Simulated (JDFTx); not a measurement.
A run of JDFTx 1.7.0 (patched build):

The input GaAs.in:

```
lattice \
    0.0000000000     5.2915400027     5.2915400027 \
    5.2650823027    -0.0264577000     5.2915400027 \
    5.2650823027     5.2915400027    -0.0264577000
coords-type Lattice
ion As     0.7499998400     0.7499998400     0.7499998400 1
ion Ga     0.0000000000     0.0000000000     0.0000000000 1

ion-species pseudo/As.upf
ion-species pseudo/Ga.upf
elec-cutoff 40 320
elec-ex-corr lda-PW
kpoint-folding 5 5 5
elec-smearing Fermi 0.0018374661
elec-n-bands 21
electronic-SCF nIterations 100 energyDiffThreshold 1e-10
electronic-minimize nIterations 30 energyDiffThreshold 1e-7
forces-output-coords Cartesian
ionic-minimize nIterations 20 energyDiffThreshold 1e-8 knormThreshold 2e-5

dump-name run.$VAR
dump End Ecomponents EigStats BandEigs Kpoints Forces Stress
```

Potentials or basis: PseudoDojo-SR-LDA-0.4.1-standard.

Launch:

```console
$ jdftx -c 1 -i GaAs.in -o GaAs.out
```

Hardware: 1 thread of Intel(R) Xeon(R) Platinum 8488C (Sapphire Rapids) (shared host).

Estimate the wall time of this run.

Wall time 2.6 min on 1 thread of Intel(R) Xeon(R) Platinum 8488C (Sapphire Rapids), on a shared host, peak memory 0.15 GiB. Counts: scf iterations 32, bands 21, k points 27, plane waves 3580, ion steps 3.
